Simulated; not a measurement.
How much do the gradients of Cu2O with Ni replacing Cu depend on the method?

Cell: a supercell of Cu2O (cuprite type, Pn-3m) built from an entry of the Crystallography Open Database (COD), with the ions relaxed around the defect (PBE).

Space group R-3m:H (No. 166); a = 12.0491, c = 14.7571 Å, γ = 120.00°.

| site | Wyckoff | site symmetry | x | y | z |
| --- | --- | --- | --- | --- | --- |
| Ni | 3a | -3m | 0.0000 | 0.0000 | 0.0000 |
| Cu2 | 9d | .2/m | 0.8333 | 0.6667 | 0.1667 |
| Cu4 | 9e | .2/m | 0.6667 | 0.8333 | 0.3333 |
| Cu8 | 3b | -3m | 0.0000 | 0.0000 | 0.5000 |
| Cu9 | 18h | .m | 0.8338 | 0.9169 | 0.1659 |
| Cu10 | 18f | .2 | 0.6667 | 0.5772 | 0.3333 |
| Cu13 | 18h | .m | 0.1669 | 0.0834 | 0.3331 |
| Cu14 | 18g | .2 | 0.0000 | 0.7503 | 0.5000 |
| O33 | 6c | 3m | 0.0000 | 0.0000 | 0.8761 |
| O34 | 18h | .m | 0.8336 | 0.6672 | 0.0418 |
| O36 | 18h | .m | 0.6671 | 0.8335 | 0.2082 |
| O40 | 6c | 3m | 0.0000 | 0.0000 | 0.3747 |

One atom of each set is listed; the run and its k-mesh use a cell of 48 atoms with edges of 8.52, 8.52, 8.52 Å.

First run. Computed with an electronic-structure code: DFT, PBE, plane waves and PAW, scalar-relativistic, collinear spin, 420 eV cutoff, Γ-centred 2×2×2 k-points, Fermi–Dirac smearing 0.01 eV, cell charge +1. Start moments as typed (μB): 2 on each Ni, none on the rest.

| site | V_zz (10²¹ V/m²) | η | m (μB) |
| --- | --- | --- | --- |
| Ni | 6.73 | 0.00 | 0.58 |
| Cu2 | -5.19 | 0.14 | 0.01 |
| Cu4 | -5.10 | 0.05 | 0.00 |
| Cu8 | -5.11 | 0.00 | -0.01 |
| Cu9 | -4.62 | 0.01 | 0.02 |
| Cu10 | -4.66 | 0.12 | 0.05 |
| Cu13 | -4.93 | 0.08 | 0.01 |
| Cu14 | -5.00 | 0.04 | 0.00 |
| O33 | -0.60 | 0.00 | 0.03 |
| O34 | 1.10 | 0.35 | 0.01 |
| O36 | -0.078 | 0.47 | 0.00 |
| O40 | -0.014 | 0.00 | 0.00 |

Second run. The same atoms and settings, except that a Hubbard term is added (U = 6.0 eV on Ni d).

(1) What does the second run give?

Results:

(1) 

```csv
site,V_zz,η,change of V_zz,m (μB)
Ni,9.32,0.00,+2.59,0.70
Cu2,-5.19,0.06,0.00,0.00
Cu4,-4.95,0.03,+0.15,0.00
Cu8,-4.83,0.00,+0.28,0.01
Cu9,-4.97,0.01,-0.35,0.01
Cu10,-4.67,0.15,-0.01,0.03
Cu13,-4.91,0.01,+0.02,0.01
Cu14,-4.91,0.02,+0.09,0.00
O33,-1.77,0.00,-1.17,-0.02
O34,0.97,0.47,-0.13,0.01
O36,0.040,0.75,+0.12,0.00
O40,0.042,0.00,+0.06,0.00
```

The largest change of V_zz is on Ni, from 6.73 to 9.32. In per cent, |V_zz| changes by +38 on Ni, -5 to +8 on Cu (all sites that start above 2).

The defect repeats with the cell of 48 atoms, so it feels its images: sites between two images don't show the values beside a lone defect, and zeros or small values of η there can come from the images' arrangement. Cu carries a gradient in the pure host already, so the values there aren't the defect's effect alone. The relaxation keeps the site symmetry -3m of the start, so the impurity can't leave its site, and an angle of 180° at it is imposed, not found; a distortion that would localise the partly filled state isn't explored. The partly filled level is held symmetric here, which is probably an artefact: real centres of this kind distort or bind the carrier to one neighbour. A uniform background compensates the cell's charge. The defect cell has no gap above 0.1 eV on its mesh, so the values can hang on the smearing and the k-mesh. Semilocal functionals underestimate gradients at Cu(I) with two or three neighbours, in Cu₂O by a fifth to nearly a half. The run lost most of its start moments on Ni; a state with other moments may lie lower.
For the first run: With these PAW files V_zz is typically within 2 to 3 % of all-electron values, but misses above 10 % occur on Ni.
For the second run: The program's search for a state of lower symmetry left a warning, so such a state may lie lower.

Time and hardware: of two timed runs behind this (inputs of 48 atoms), the shorter took 6.1 min of wall time and the longer 8 min, on 4 threads of AMD EPYC 7B13 (Zen 3) or Arm Neoverse V2. Launch command: `dft run input.yaml --threads 4 --pin off --max-ram 10240MiB --backend cpu --events-out ev --progress --plain --runs-dir out`. The machines were shared, so the times are rough. The program was a development build.
